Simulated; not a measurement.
The system is CaGe2Pd2.

```
CELL_PARAMETERS angstrom
-2.15458 2.15458 5.05605
2.15458 -2.15458 5.05605
2.15458 2.15458 -5.05605
ATOMIC_POSITIONS crystal
Pd 0.25000 0.75000 0.50000
Pd 0.75000 0.25000 0.50000
Ge 0.62379 0.62379 0.00000
Ge 0.37621 0.37621 0.00000
Ca 0.00000 0.00000 0.00000
```

The cell is a database's computed one.

Base run:

```yaml
Program: an electronic-structure code
Functional: LDA
Potentials_or_basis: built-in PAW
Cutoff: 420 eV
Density_cutoff: 1680 eV
k_mesh: 7 × 7 × 7
Occupations: fermi-dirac, width 0.05 eV
Spin: spin-orbit coupling, no magnetisation
```

Its results: band gap on the k mesh none (metal or under the smearing width); pressure -5.4 GPa; largest force 0.275 eV/Å.

**Question.** After a change of settings the same cell gave: band gap on the k mesh none (metal or under the smearing width); pressure -0.2 GPa; largest force 0.030 eV/Å. Which change was it?
A. k mesh from 7 × 7 × 7 to 9 × 9 × 9; spin from spin-orbit coupling, no magnetisation to no spin polarisation; potential files from those of the base run to others of the same set
B. functional from LDA to PBEsol; k mesh from 7 × 7 × 7 to 9 × 9 × 9
C. functional from LDA to PBEsol
D. functional from LDA to r2SCAN; cutoff from 420 eV to 500 eV; density cutoff from 1680 eV to 2000 eV

**Answer.** D.

Caveats: the PAW data sets come from PBE, with cores solved anew for the run's functional, which leaves a small shift of forces and pressure.

Not every run made on this cell is shown here.

Wall time of the runs with 5 atoms in the input: LDA band structure, 17 s on 2 threads; LDA band structure with spin-orbit coupling, 1.9 min on 2 threads; PBEsol band structure with spin-orbit coupling (2 runs), 1.8 to 4.7 min each on 1 to 2 threads; r2SCAN band structure with spin-orbit coupling, 4.5 min on 2 threads. They ran on various Intel Xeon processors. Each time covers all that its run computed. The hosts were shared with other jobs. The program was a development build.
